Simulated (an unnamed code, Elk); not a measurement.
# Fitting the LDA energy curve of Hf

Space group Fm-3m (No. 225). a = 4.440 Å, b = 4.440 Å, c = 4.440 Å, α = 90.00°, β = 90.00°, γ = 90.00°
| atom | site | symmetry | x | y | z |
| --- | --- | --- | --- | --- | --- |
| Hf | 4a | m-3m | 0.0000 | 0.0000 | 0.0000 |

This isn't the form of Hf at room conditions, which is hcp.

The cell was scaled at fixed shape and fractions and run with Elk, all-electron APW+lo, large basis; LDA, k mesh 10 × 10 × 10 on the cell of 1 atom, fermi-dirac occupations of 0.05 eV, no spin polarisation, no spin-orbit coupling. Energies are those that the program minimises, any entropy of the smearing included. For a metal such a mesh isn't converged to the digits shown.

```tsv
V (Å³/atom)	energy over the lowest row (meV/atom)
20.5692	0.00
21.0068	?
21.4445	7.24
21.8821	20.22
22.3197	38.51
22.7574	61.73
23.1950	89.35
```

Question: Fit the third-order Birch-Murnaghan form, give V0, B0 and B′, and predict the energy left open.

Answer: With y = (V0/V)^(2/3), E = E0 + (9 V0 B0/16) [(y - 1)³ B′ + (y - 1)² (6 - 4y)]. Least squares through the rows shown give V0 = 20.7666 Å³/atom, E0 = -0.73 meV, B0 = 121.9 GPa (1 eV/Å³ = 160.218 GPa) and B′ = 3.90, with a largest miss of 0.03 meV. At V = 21.0068 the form with these constants gives 0.31 meV; the run gave 0.35 meV an atom. Other set-ups at this level, from all their volumes (Å³/atom, GPa): unnamed code, all-electron LAPW, scalar-relativistic: V0 20.772, B0 120.9.

Wall times: LDA equation of state in the unnamed code, 37 s on one thread of AMD EPYC 7R13 (Zen 3). The hosts were shared, and the unnamed code was a development build.
